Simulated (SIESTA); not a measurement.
## PbSe (Clausthalite): equation of state with PBE

PbSe (Clausthalite):

```
CELL_PARAMETERS angstrom
0.00000 3.06065 3.06065
3.06065 0.00000 3.06065
3.06065 3.06065 0.00000
ATOMIC_POSITIONS crystal
Pb 0.00000 0.00000 0.00000
Se 0.50000 0.50000 0.50000
```

```json
{
  "Program": "SIESTA 5.4.2",
  "Task": "equation of state",
  "Functional": "PBE",
  "Potentials or basis": "PseudoDojo 0.4 standard (PBE files)",
  "Basis": "TZP (energy shift 0.002 Ry)",
  "Grid cutoff": "500 Ry",
  "Energy shift": "0.002 Ry",
  "k mesh": "8 × 8 × 8",
  "Occupations": "fermi-dirac, width 0.05 eV",
  "Spin": "no spin polarisation"
}
```

The equilibrium volume is 30.59 Å³/atom (rough: see the caveat) and the bulk modulus is 51 GPa (rough).

Energy against volume, from the lowest point:
```csv
volume (Å³/atom),energy (meV/atom)
26.951,85.21
27.524,58.57
28.097,37.30
28.671,21.32
29.244,9.86
29.818,3.54
30.391,0.00
```

All runs of the series together: 4.5 min on 1 thread of Arm Neoverse V2 (shared host).

Caveat: the minimum lies near or beyond the end of the volumes run; semicore shells carry a single zeta, which can move pressures by several GPa and volumes by a few percent; the basis of atomic orbitals isn't converged, which shifts pressures, moduli and gaps. Spin-orbit coupling is left out, which matters for the levels of Pb.
